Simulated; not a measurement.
PtS2:

```xyz
3
Lattice="3.5432 0.0000 0.0000 -1.7716 3.0685 0.0000 0.0000 0.0000 5.0388" Properties=species:S:1:pos:R:3 pbc="T T T"
Pt    0.0000    0.0000    0.0000
S     1.7716    1.0228    3.8950
S     0.0000    2.0457    1.1438
```

| Property | Result |
| --- | --- |
| Program | unnamed code |
| Task | relaxation of cell and atoms |
| Functional | PBE |
| Potentials or basis | built-in PAW |
| Cutoff | 420 eV (not typed: the program's choice for these potentials) |
| k mesh | 9 × 9 × 5 |
| Occupations | fermi-dirac, width 0.05 eV |
| Spin | no spin polarisation |

At the start: volume 18.26 Å³/atom.

Problem. Where does the relaxation end?

Solution. It ends after 18 steps and the volume is 23.99 Å³/atom (+31.4 %); space group P-3m1 (No. 164, to 0.05 Å).

The path:
| step | energy change (eV) | largest force (eV/Å) | volume (Å³) |
| --- | --- | --- | --- |
| 1 | 0.0000 | 1.2565 | 54.78 |
| 2 | -0.1661 | 0.0658 | 59.59 |
| 3 | -0.1766 | 0.0429 | 60.76 |
| 4 | -0.1848 | 0.0830 | 63.20 |
| 5 | -0.1853 | 0.0256 | 63.54 |
| 6 | -0.1856 | 0.0005 | 63.61 |
| 7 | -0.1925 | 0.0030 | 63.61 |
| 8 | -0.1958 | 0.0027 | 64.93 |
| 9 | -0.1994 | 0.0304 | 67.47 |
| 10 | -0.1999 | 0.0049 | 68.50 |
| 11 | -0.1998 | 0.0114 | 69.36 |
| 12 | -0.1998 | 0.0017 | 69.23 |
| 13 | -0.2015 | 0.0025 | 69.23 |
| 14 | -0.2018 | 0.0024 | 70.06 |
| 15 | -0.2018 | 0.0145 | 71.70 |
| 16 | -0.2018 | 0.0003 | 71.77 |
| 17 | -0.2017 | 0.0003 | 71.97 |
| 18 | -0.2022 | 0.0001 | 71.97 |

Final structure:
```xyz
3
Lattice="3.5768 0.0000 0.0000 -1.7884 3.0976 0.0000 0.0000 0.0000 6.4956" Properties=species:S:1:pos:R:3 pbc="T T T"
Pt    0.0000    0.0000    0.0000
S     1.7884    1.0325    5.2681
S     0.0000    2.0650    1.2275
```

Caveat: the volume moved by over 15 %; the plane-wave basis is chosen anew once the cell has moved, so the energies of steps on either side of that aren't comparable; this functional lacks dispersion, which binds the layers, so the pressure and a relaxed spacing across them are unreliable, and here the layers came unbound; the volume moved by +31 % from the deposited cell, more than functionals usually miss.

Run time: the PBE cell relaxation behind this (3 atoms in its input) took 19 s of wall time on 2 threads of Intel Xeon Platinum 8259CL (Skylake/Cascade Lake), with a peak memory of 0.45 GiB. Launch command: `dft run input.yaml --threads 2 --pin off --max-ram 5632MiB --backend cpu --events-out ev --progress --plain --runs-dir out`. The host was shared, so the time is rough. The program was a development build.
